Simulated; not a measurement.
A run of the program is set up as follows.

The input input.yaml:

```yaml
crystal:
  lattice:
    - [0.0, 2.841, 2.841]
    - [2.841, 0.0, 2.841]
    - [2.841, 2.841, 0.0]
  atoms:
    - { symbol: Th, position: [0.0, 0.0, 0.0] }
    - { symbol: S, position: [0.5, 0.5, 0.5] }
hamiltonian:
  xc: pbesol
  pseudopotentials: { kind: paw }
kpoints:
  mp_grid: { grid: [8, 8, 8] }
  band_path:
    path:
      - [[0.0, 0.0, 0.0], [0.5, 0.0, 0.5], [0.5, 0.25, 0.75], [0.375, 0.375, 0.75], [0.0, 0.0, 0.0], [0.5, 0.5, 0.5], [0.625, 0.25, 0.625], [0.5, 0.25, 0.75], [0.5, 0.5, 0.5], [0.375, 0.375, 0.75]]
      - [[0.625, 0.25, 0.625], [0.5, 0.0, 0.5]]
    npoints: 14
scf:
  occupations: { method: fermi_dirac, width: 0.05 }
  n_extra_bands: 6
output:
  forces: true
  stress: true
  eigenvalues: true
  fatbands: false
```

Potentials or basis: built-in PAW.

Run with:

```console
$ dft run input.yaml --threads 2 --pin off --max-ram 5632MiB --backend cpu --events-out ev --progress --plain --runs-dir out
```

Task: What does it give for the pressure?

Result: -1.8 GPa.

Task: What does it give for the band gap on the k mesh?

Result: None (metal or under the smearing width).

Levels at the corners of the path, in eV from the Fermi level:
```csv
point,band 6,band 7,band 8,band 9,band 10,band 11,band 12,band 13
Γ,-4.10,-4.10,-4.10,-0.55,-0.55,-0.55,0.68,0.68
X,-3.84,-3.84,-3.74,-2.95,1.61,1.64,1.97,1.97
W,-5.76,-4.08,-4.08,-0.41,-0.41,1.80,1.80,1.91
K,-5.25,-4.73,-3.98,-1.48,1.05,1.33,1.75,1.94
Γ,-4.10,-4.10,-4.10,-0.55,-0.55,-0.55,0.68,0.68
L,-7.02,-5.69,-5.69,0.50,1.14,1.14,2.07,2.07
U,-5.25,-4.73,-3.98,-1.48,1.05,1.33,1.75,1.94
W,-5.76,-4.08,-4.08,-0.41,-0.41,1.80,1.80,1.91
L,-7.02,-5.69,-5.69,0.50,1.14,1.14,2.07,2.07
K,-5.25,-4.73,-3.98,-1.48,1.05,1.33,1.75,1.94
U,-5.25,-4.73,-3.98,-1.48,1.05,1.33,1.75,1.94
X,-3.84,-3.84,-3.74,-2.95,1.61,1.64,1.97,1.97
```

Caveat: spin-orbit coupling is left out, which moves the levels of the heavy elements; the PAW data sets come from PBE, with cores solved anew for the run's functional, which leaves a small shift of forces and pressure.

The PBEsol band structure behind this (2 atoms in its input) took 1.8 s of wall time on 2 threads of Arm Neoverse V2, with a peak memory of 0.31 GiB. The host was shared, so the time is rough. The program was a development build.
